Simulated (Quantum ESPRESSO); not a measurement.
**BiClO: zone-centre phonons under several settings**

```
Bi Cl O
1.0
     3.88551    0.00000    0.00000
     0.00000    3.88551    0.00000
     0.00000    0.00000    7.34890
Bi Cl O
2 2 2
Direct
  0.00000 0.50000 0.67096
  0.50000 0.00000 0.32904
  0.50000 0.00000 0.85280
  0.00000 0.50000 0.14720
  0.50000 0.50000 0.50000
  0.00000 0.00000 0.50000
```

All runs used Quantum ESPRESSO 7.5; k mesh 2 × 2 × 2, shifted; given cell, atoms relaxed; no spin polarisation; occupations smeared at first, fixed for the response.

```csv
level,potentials,cutoff (eV),pressure (GPa),lowest optical mode without the field (cm⁻¹),highest optical mode without the field (cm⁻¹)
LDA,JTH 2.0 LDA,707,?,?,?
LDA,PseudoDojo 0.4.1 SR LDA standard,1143,-2.9,66,482
LDA,PseudoDojo 0.4.1 SR LDA stringent,1252,-3.2,63,481
```

**Question.** What stands in the row left open?

**Answer.** Pressure -3.6 GPa; lowest optical mode without the field 62 cm⁻¹; highest optical mode without the field 481 cm⁻¹.

Caveats: all runs use coarse meshes; the cell is more than 3 GPa from zero pressure, which shifts response properties (some runs).

For the row left open. Caveat: the k mesh is coarse (spacing up to 0.81 Å⁻¹), so the values aren't converged; the cell is more than 3 GPa from zero pressure, which shifts response properties.

The runs don't all hold the same shells in valence.

Cost: 3 timed runs behind this (LDA phonon) took 3.8 to 6.7 min of wall time each, on 4 MPI ranks of AMD EPYC 7R43 (Zen 3). The hosts were shared, so the times are rough.
